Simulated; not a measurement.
# Could SnAs exist in this structure?

Plane-wave DFT with scalar-relativistic PAW potentials. The crystal relaxes under PBE to Fm-3m with a = 5.802 Å, 24.42 Å³/atom. No spin polarisation.

```yaml
crystal:
  lattice:
    - [0.00000, 2.90124, 2.90124]
    - [2.90124, 0.00000, 2.90124]
    - [2.90124, 2.90124, 0.00000]
  atoms:
    - { symbol: Sn, position: [0.00000, 0.00000, 0.00000] }
    - { symbol: As, position: [0.50000, 0.50000, 0.50000] }
```

Q: Test it against the elements, against displacements at the zone centre and against strain.

A:
- Energy over the elements: -0.063 eV/atom (PBE, standard states in the same functional, gases uncorrected)
- Optical modes at Γ: all 3 real, at 95 cm⁻¹ (LDA, no gap at this level, so no LO-TO term)
- Least eigenvalue of the elastic tensor: 31 GPa (LDA, smearing 0.15 eV on a cell relaxed with it; where the run has no gap this value hangs on mesh and smearing)

It passes all three tests. So it is a local minimum against everything tried and bound against the elements. Modes at other wave vectors, other structures and decomposition into other compounds weren't tested here. The modes and the tensor belong to cells relaxed at their own level (22.81 Å³/atom for the tensor), not to the cell shown; modes and shear constants soften as a cell grows, so the larger cell shown may fail a test that the smaller one passes.

Timing: 7 timed runs behind this took 1.7 s to 1.7 min of wall time each (median 16 s), on 1 to 4 threads of AMD EPYC (Zen 3) or Intel Xeon Platinum 8375C (Ice Lake), where recorded. Among them: PBE cell relaxation (2 atoms), 14 s on 2 threads; LDA phonon run, 49 s on one thread; LDA elastic-constant run (2 atoms), 1.7 min on one thread. Each time covers all that its run computed. Some hosts were shared, and the program was a development build.
